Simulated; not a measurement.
## InTe: convergence with xc grid

Input of the first run (xc grid 1); the others differ in this setting and in those tied to it:

Contents of input.yaml:

```yaml
crystal:
  lattice:
    - [0.0, 3.08, 3.08]
    - [3.08, 0.0, 3.08]
    - [3.08, 3.08, 0.0]
  atoms:
    - { symbol: Te, position: [0.440422, 0.527647, 0.515951] }
    - { symbol: In, position: [0.003119, -0.014648, 0.007774] }
kpoints:
  mp_grid: { grid: [5, 5, 5] }
scf:
  occupations: { method: fermi_dirac, width: 0.05 }
hamiltonian:
  xc: pbe
  pseudopotentials: { kind: all_electron, lapw: { basis_error: 0.001 } }
output:
  forces: true
  stress: true
  eigenvalues: true
basis:
  xc_grid: 1
```

Potentials or basis: all-electron LAPW, scalar-relativistic.

Launch:

```console
$ dft run input.yaml --threads 1 --pin off --max-ram 3072MiB --backend cpu --events-out ev --progress --plain --runs-dir out
```

The cell isn't the ideal one: atoms moved at random, drawn with an rms of 0.15 Å.

Hardware: 1 thread of Arm Neoverse V2 (shared host).

```csv
xc grid,"energy less the tightest run, at zero smearing (meV/atom)",SCF cycles,CPU time (s),peak memory (GiB)
1,0.00,9,26,0.36
2,0.00,9,26,0.36
3,0.00,9,26,0.36
4,0.00,9,27,0.36
```

Against the tightest run, the energy stays within 1 meV/atom from 1 on. The tightest run that finished is the yardstick and may itself not be fully converged.

Caveat, for the tightest run too: the k mesh is thin for a metal, which can move the energy by tens of meV per atom. Spin-orbit coupling is left out, which matters for the levels of Te.
